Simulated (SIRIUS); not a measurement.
**Pd: equation of state with PBEsol**

Crystal: Pd.

```xyz
1
Lattice="-1.5723 1.5723 1.5723 1.5723 -1.5723 1.5723 1.5723 1.5723 -1.5723" Properties=species:S:1:pos:R:3 pbc="T T T"
Pd    0.0000    0.0000    0.0000
```

This isn't the form of Pd at room conditions, which is fcc.

```yaml
Program: SIRIUS 7.10.0
Task: equation of state
Functional: PBEsol
Potentials_or_basis: PseudoDojo 0.4.1 PBEsol standard (scalar relativistic)
Cutoff: 1127 eV
Density_cutoff: 4507 eV
k_mesh: 12 × 12 × 12
Occupations: fermi-dirac, width 0.05 eV
Spin: no spin polarisation
Libxc_names: "[\"XC_GGA_X_PBE_SOL\", \"XC_GGA_C_PBE_SOL\"]"
Radial_cutoff_for_the_potentials'_integrals: 6.5 bohr
```

```
Equilibrium volume : 14.66 Å³/atom (rough: see the caveat)
Bulk modulus       : 202 GPa (rough)
```

Energy against volume, from the lowest point:
| volume (Å³/atom) | energy (meV/atom) |
| --- | --- |
| 14.614 | 0.00 |
| 14.925 | 2.89 |
| 15.236 | 13.16 |
| 15.547 | 29.85 |
| 15.858 | 52.13 |
| 16.169 | 79.27 |
| 16.480 | 110.59 |

All runs of the series together: 2.6 min on 1 thread of Arm Neoverse V2, on a shared host.

Caveat: this set's palladium file may shift the pressure by some GPa; the minimum lies near or beyond the end of the volumes run.
